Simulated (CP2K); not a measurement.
Crystal: TaN.

```
CELL_PARAMETERS angstrom
3.12728 0.00000 0.00000
1.56364 2.70831 0.00000
1.56364 0.90277 2.55342
ATOMIC_POSITIONS crystal
Ta 0.50000 0.50000 0.50000
N 0.00000 0.00000 0.00000
```

The cell comes from a database or a generator and needn't be the stable form of this composition.

Program: CP2K 2026.2. Alike in all runs: task band structure; no spin polarisation; cell as given; k mesh 10 × 10 × 10.

Task: Order these runs on this cell by their pressure, lowest first.
A. level r2SCAN; potentials or basis POTENTIAL_UZH Ta GTH-SCAN-q13, N GTH-SCAN-q5; TZVP-MOLOPT-SCAN-GTH basis; smearing fermi-dirac 0.0259 eV; EPS_DEFAULT 1.0E-9; NGRIDS 5; points a segment of the path (NPOINTS) 8; bands added on the path 4; CUTOFF of the grids 675 Ry
B. level PBE; potentials or basis POTENTIAL_UZH Ta GTH-PBE-q13, N GTH-PBE-q5; TZVP-MOLOPT-PBE-GTH basis; smearing fermi-dirac 0.01 eV; EPS_DEFAULT 1.0E-9; NGRIDS 5; points a segment of the path (NPOINTS) 10; bands added on the path 4; CUTOFF of the grids 450 Ry
C. level LDA; potentials or basis GTH_POTENTIALS Ta GTH-PADE-q13, N GTH-PADE-q5; TZVP-MOLOPT-PBE-GTH basis; smearing fermi-dirac 0.0259 eV; EPS_DEFAULT 1.0E-10; NGRIDS 4; points a segment of the path (NPOINTS) 6; bands added on the path 6; CUTOFF of the grids 450 Ry

Result: C (-119.4 GPa), A (-11.9 GPa), B (-5.8 GPa).

Caveats: the basis of atomic orbitals isn't converged, which shifts pressures, moduli and gaps; the pressure on the cell as given is tens of GPa (some runs).

Wall times with 2 atoms in the input: PBE band structure, 63 s; LDA band structure, 75 s; r2SCAN band structure, 2 min. They ran on 2 threads of Arm Neoverse V1. Launch command: `OMP_NUM_THREADS=2 cp2k.psmp -i tan_bands.inp -o tan_bands.out`. Each time covers all that its run computed. The hosts were shared with other jobs, which can slow a run.
